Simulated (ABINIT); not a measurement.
# AlAs in ABINIT: convergence with nband

Crystal: AlAs.

```
CELL_PARAMETERS angstrom
0.00000 2.83040 2.83040
2.83040 0.00000 2.83040
2.83040 2.83040 0.00000
ATOMIC_POSITIONS crystal
As 0.74729 0.75182 0.73766
Al 0.99711 0.98821 0.00603
```

The cell isn't the ideal one: atoms moved at random, drawn with an rms of 0.05 Å.

```yaml
Program: ABINIT 10.8.3 (patched build)
Task: single point
Functional: PBE
Potentials_or_basis: JTH PAW PBE v2.0 sp
Cutoff: 408 eV
k_mesh: 8 × 8 × 8
Occupations: fermi-dirac, width 0.05 eV
Spin: no spin polarisation
```

These are the settings of the first run; the series varies nband, with any setting tied to it.

Hardware: 1 thread of Arm Neoverse V2 (shared host).

| nband | energy less the tightest run, at zero smearing (meV/atom) | SCF cycles | CPU time (s) | peak memory (GiB) |
| --- | --- | --- | --- | --- |
| 5 | 0.00 | 10 | 30 | 0.13 |
| 6 | 0.00 | 10 | 34 | 0.13 |
| 7 | 0.00 | 10 | 39 | 0.13 |
| 8 | 0.00 | 10 | 45 | 0.14 |
| 9 | 0.00 | 10 | 51 | 0.14 |
| 12 | 0.00 | 10 | 67 | 0.15 |
| 18 | 0.00 | 10 | 99 | 0.17 |

Against the tightest run, the energy stays within 1 meV/atom from 5 on. The tightest run that finished is the yardstick and may itself not be fully converged.
